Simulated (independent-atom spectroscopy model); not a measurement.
**Simulated characterisation of LuMn₆Ge₆**

Density 8.213 g/cm³ (from a cell in the Crystallography Open Database); formula mass 940 g/mol; mass fractions Lu 18.6 %, Mn 35.1 %, Ge 46.3 %.

**Photoelectron survey.** Peak areas are calculated for a homogeneous solid (computed cross sections, dipole angular factors, TPP-2M paths, tabulated binding energies of the elements, no chemical shifts). The TPP-2M gap parameter is set to 0, which shortens the paths if the solid is an insulator. Listed are full shells bound by more than 14 eV, with kinetic energy above 150 eV and area above 1 % of the strongest (a doublet is listed only if both partners pass the cuts on binding and kinetic energy, and then whole if its stronger partner passes 1 %); Auger lines and the 2s levels of N, O and F are left out, and shallow levels are bands in real solids.

Conditions: photon energy 1486.7 eV, 60° between source and analyser.

| binding energy (eV) | assignment | relative intensity |
| --- | --- | --- |
| 26.7 | Lu 5p3/2 | 1.5 |
| 29.2 | Ge 3d5/2 | 11.1 |
| 29.8 | Ge 3d3/2 | 7.6 |
| 33.6 | Lu 5p1/2 | 0.70 |
| 47.2 | Mn 3p | 19.0 |
| 82.3 | Mn 3s | 9.2 |
| 120.8 | Ge 3p3/2 | 31.1 |
| 124.9 | Ge 3p1/2 | 16.1 |
| 180.1 | Ge 3s | 15.9 |
| 196.3 | Lu 4d5/2 | 17.3 |
| 206.1 | Lu 4d3/2 | 11.9 |
| 359.2 | Lu 4p3/2 | 9.0 |
| 412.4 | Lu 4p1/2 | 3.7 |
| 506.8 | Lu 4s | 3.0 |
| 638.7 | Mn 2p3/2 | 80.6 |
| 649.9 | Mn 2p1/2 | 41.3 |
| 769.1 | Mn 2s | 35.4 |
| 1217.0 | Ge 2p3/2 | 100.0 |
| 1248.1 | Ge 2p1/2 | 48.0 |

**Core-loss edges.** Calculated core-loss signals from Born partial cross sections, each subshell integrated from its own tabulated edge; fine structure, white lines and giant resonances are missing. Listed are K, p, d and f edges from 35 to 3200 eV; where a pair is split by more than 0.35 of the window only the lower edge is given, and overlap of windows is ignored.

Conditions: 80 keV beam, collection semi-angle 10 mrad, window 50 eV.

```
edge (eV)  assignment  relative intensity  cross section (b)
       47     Mn M2,3               100.0              34100
      121     Ge M2,3                22.0               7520
      196     Lu N4,5                 2.7               5580
      359       Lu N3                0.42                863
      639     Mn L2,3                 4.6               1580
     1217       Ge L3                0.42                143
     1589       Lu M5               0.039               79.8
```

**Photon attenuation.** Calculated by the mixture rule from the Elam, Ravel and Sieber tables (narrow beam).

| hν (keV) | μ/ρ (cm²/g) | half-value layer (mm) | photo (%) | coherent (%) | incoherent (%) |
| --- | --- | --- | --- | --- | --- |
| 1.89 | 2684 | 0.000314 | 99.8 | 0.2 | 0.0 |
| 2.19 | 1986 | 0.000425 | 99.7 | 0.3 | 0.0 |
| 17.48 | 55.27 | 0.0153 | 98.0 | 1.8 | 0.2 |
| 20 | 38.41 | 0.0220 | 97.5 | 2.2 | 0.3 |
| 30 | 12.69 | 0.0665 | 95.3 | 3.8 | 0.9 |
| 59.54 | 1.962 | 0.430 | 85.4 | 8.3 | 6.3 |
| 80 | 1.959 | 0.431 | 88.7 | 5.1 | 6.3 |
| 146 | 0.4728 | 1.79 | 69.0 | 7.2 | 23.8 |
| 511 | 0.08964 | 9.42 | 12.6 | 3.5 | 83.9 |
| 661.7 | 0.07545 | 11.2 | 8.1 | 2.5 | 89.3 |

**X-ray optical constants.** Calculated from Henke scattering factors for independent atoms, n = 1 − δ + iβ; rough below about 100 eV and near edges. The attenuation length counts photoabsorption alone, and no critical angle is given where β exceeds 0.3 δ.

```
hν (eV)          δ          β  attenuation length (μm)  critical angle (°)
  91.84  3.500e-02  3.969e-02                   0.0271                   –
    103  2.915e-02  3.433e-02                   0.0279                   –
  183.3  1.620e-02  1.557e-02                   0.0346                   –
  392.4  5.822e-03  2.595e-03                   0.0969                   –
  524.9  3.318e-03  1.129e-03                    0.167                   –
  676.8  1.937e-03  1.168e-03                    0.125                   –
   1480  5.526e-04  2.201e-04                    0.303                   –
 2293.2  2.695e-04  6.534e-05                    0.658                1.33
   3050  1.577e-04  2.400e-05                     1.35                1.02
22162.9  3.076e-06  1.057e-07                     42.1               0.142
```

The total electron density is 2.17 per Å³.
